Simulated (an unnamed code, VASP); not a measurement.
## Two plane-wave programs on AlP

```
Al P
1.0
     4.03108    0.00000    0.00000
    -2.01554    3.49102    0.00000
     0.00000    0.00000    6.71166
Al P
2 2
Direct
  0.33333 0.66667 0.97642
  0.66667 0.33333 0.47642
  0.33333 0.66667 0.39858
  0.66667 0.33333 0.89858
```

Alike in both runs: task single point; functional PBEsol; k mesh 9 × 9 × 4; occupations gaussian, width 0.02 eV; no spin polarisation.

|  | VASP | unnamed code |
| --- | --- | --- |
| version | VASP 6.6.1 | unnamed code |
| potentials or method | VASP PAW PBE potentials, release 64 (Al, P) | scalar-relativistic, plane waves, PAW |
| plane-wave cutoff (eV) | 520 | 420 |
| valence electrons in the cell | 16 | 16 |

```tsv
	VASP	unnamed code	unnamed code less VASP
gap on the k mesh at the Fermi level (eV)	0.98	0.97	-0.009
least direct gap on the mesh (eV)	0.98	0.97	-0.009
pressure (GPa)	-7.3	-7.3	-0.02
largest component of the traceless stress (GPa)	2.49	2.46	-0.024
rms of the force components (eV/Å)	0.639	0.639	+0.0001
```

Atom by atom the forces differ by 0.000 eV/Å (rms over components).

Caveats: the PAW data sets were made with another functional, which shifts forces and pressure a little (VASP); an odd mesh through Γ misses points on the zone boundary, where band edges often lie.

Time and hardware:

- unnamed code: 14 s of wall time on 1 thread (processor not recorded), started by `dft run input.yaml --threads 1 --pin off --max-ram 1331MiB --backend cpu --events-out ev --progress --plain --runs-dir out`.

Each time is that of a single run on a shared host, so it is rough. A time includes anything else that the run computed. The unnamed code was a development build.
